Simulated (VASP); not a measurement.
Crystal: Cs.

```xyz
1
Lattice="-2.7501 2.7501 4.0972 2.7501 -2.7501 4.0972 2.7501 2.7501 -4.0972" Properties=species:S:1:pos:R:3 pbc="T T T"
Cs    0.0000    0.0000    0.0000
```

This isn't the form of Cs at room conditions, which is bcc.

| Quantity | Value |
| --- | --- |
| Program | VASP 6.6.1 |
| Task | single point |
| Functional | PBE |
| Potentials or basis | VASP PAW PBE potentials, release 64 (Cs_sv) |
| Cutoff | 520 eV |
| k mesh | 7 × 7 × 7 |
| Occupations | fermi-dirac, width 0.05 eV |
| Spin | no spin polarisation |

On this cell: pressure -0.1 GPa; band gap on the k mesh none (metal or under the smearing width).

The same run follows on a disturbed copy (cell strained at random at fixed volume):

```xyz
1
Lattice="-2.7974 2.7425 4.0812 2.8050 -2.7377 4.0831 2.7668 2.7072 -4.0780" Properties=species:S:1:pos:R:3 pbc="T T T"
Cs   -0.0077    0.0156    0.0090
```

**Question.** What changes?

**Answer.** The energy (extrapolated to zero smearing) moves by +0.2 meV/atom; pressure -0.1 GPa; band gap on the k mesh none (metal or under the smearing width).

Stress tensor (GPa, compression positive):
```
-0.13  0.00  0.00
 0.00 -0.05  0.00
 0.00  0.00 -0.15
```

Of two timed runs behind this (PBE single point), the shorter took 89 s of wall time and the longer 4.5 min, on one MPI rank of AMD EPYC 7R43 (Zen 3). Launch command: `mpirun -np 1 vasp_std > vasp.out`. The hosts were shared, so the times are rough.
